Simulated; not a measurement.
**SiC: a vibration from a frozen displacement**

Theory: DFT PBE, scalar-relativistic, plane waves, PAW. Cutoff 420 eV, Γ-centred 10×10×10 k-points, Gaussian smearing of 0.05 eV. No spin polarisation. Energies are free energies at this smearing, counted from the undisturbed cell; pressure is positive in compression.

The starting cell (relaxed at this level):

```
CELL_PARAMETERS angstrom
0.00000 2.18986 2.18986
2.18986 0.00000 2.18986
2.18986 2.18986 0.00000
ATOMIC_POSITIONS crystal
Si 0.00000 0.00000 0.00000
C 0.75000 0.75000 0.75000
```

Every Si atom is moved by x along the Cartesian unit vector (-0.577, -0.577, -0.577); the cell and all other atoms stay fixed. The cell's volume is 21.00 Å³; the moved atoms weigh 28.085 u together and the others 12.011 u.

```
  x (Å)  ΔE (meV/cell) total force on the moved atoms along the move (eV/Å) pressure (GPa)
-0.1000          80.74                                                1.4991          0.9586
-0.0750          47.06                                                1.1884          0.5633
-0.0500          21.66                                                0.8362          0.2625
-0.0250           5.61                                                0.4408          0.0707
 0.0000           0.00                                                0.0000          0.0032
 0.0250           6.01                                               -0.4888          0.0764
 0.0500          24.86                                               -1.0278          0.3082
 0.0750          57.84                                               -1.6203          0.7175
 0.0875          80.07                                               -1.9376          0.9952
 0.1000         106.35                                               -2.2697          1.3250
```

Problem. What frequency belongs to this motion?

Solution. The force constant is k = −dF/dx = 18.592 eV/Å², from the parabola through x = -0.0250, 0 and 0.0250. In every cell the moved atoms swing against the rest, so the mass is μ = m₁m₂/(m₁ + m₂) = 8.413 u, and ν̃ = 521.5 cm⁻¹ × √(|k|/μ) = 775 cm⁻¹. To first order in x, and within 1 %, the force on every atom lies along the move and, within each of the two groups, in proportion to the atom's mass, so this is itself a mode at the zone centre of this cell, taken without macroscopic field (the transverse frequency in a polar insulator).

Problem. How far does the harmonic law reach?

Solution. At x = -0.100 Å, kx²/2 = 92.96 meV against the computed 80.74 meV (-13.1 %): the well softens in this direction at large amplitude.

Time and hardware: 10 of the runs behind this (PBE single point; inputs of 2 atoms) took 0.98 to 2.9 s of wall time each (median 2 s), on one thread of Arm Neoverse V2. Launch command: `dft run input.yaml --threads 1 --pin off --max-ram 2560MiB --backend cpu --events-out ev --progress --plain --runs-dir out`. The hosts were shared, and the program was a development build.
